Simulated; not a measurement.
# CuCl under changes of volume

One of the cells (21.250 Å³/atom); the others are scaled copies at fixed shape and fractional positions:

```
CELL_PARAMETERS angstrom
3.91000 0.00000 0.00000
-1.95500 3.38616 0.00000
0.00000 0.00000 6.42000
ATOMIC_POSITIONS crystal
Cu 0.66667 0.33333 0.50000
Cu 0.33333 0.66667 0.00000
Cl 0.66667 0.33333 0.88500
Cl 0.33333 0.66667 0.38500
```

```yaml
Program: an electronic-structure code
Functional: LDA
Potentials_or_basis: all-electron LAPW, scalar-relativistic
Cutoff: 257 eV (chosen from the basis error)
Basis_error_allowed: 0.002 eV/atom
k_mesh: 8 × 8 × 4
Occupations: fermi-dirac, width 0.05 eV
Spin: no spin polarisation
```

```tsv
volume (Å³/atom)	energy over the lowest point (meV/atom)	pressure (GPa)	gap on the mesh (eV)	largest force (eV/Å)
19.975	0.00	-6.5	0.40	0.063
20.400	18.28	-7.3	0.37	0.043
20.825	38.40	-7.9	0.33	0.025
21.250	60.10	-8.4	0.30	0.009
21.675	?	?	?	?
22.100	107.33	-9.3	0.25	0.019
22.525	132.47	-9.6	0.23	0.031
```

**Question.** What does the run at 21.675 Å³/atom give?

**Answer.** Energy over the lowest point 83.15 meV/atom; pressure -8.9 GPa; gap on the mesh 0.28 eV; largest force 0.005 eV/Å.

Worked out: A Birch-Murnaghan fit of order 3 (a polynomial in V^(-2/3)) to the other rows has no minimum within the range. It gives 83.15 meV/atom at 21.675 Å³/atom, against the run's 83.15, and -dE/dV = -8.9 GPa, against -8.9. A straight line through the other rows of the gap, of slope -1.43 eV per unit of ln V (its deformation potential), gives 0.28 eV, against the run's 0.28.

Energies are extrapolated to zero smearing.

Run times: 7 timed runs behind this (LDA single point; inputs of 4 atoms) took 34 to 38 s of wall time each (median 36 s), on 2 threads of Intel Xeon at 2.5 GHz (Skylake/Cascade Lake). Launch command: `dft run input.yaml --threads 2 --pin off --max-ram 8192MiB --backend cpu --events-out ev --progress --plain --runs-dir out`. The hosts were shared, so the times are rough. The program was a development build.
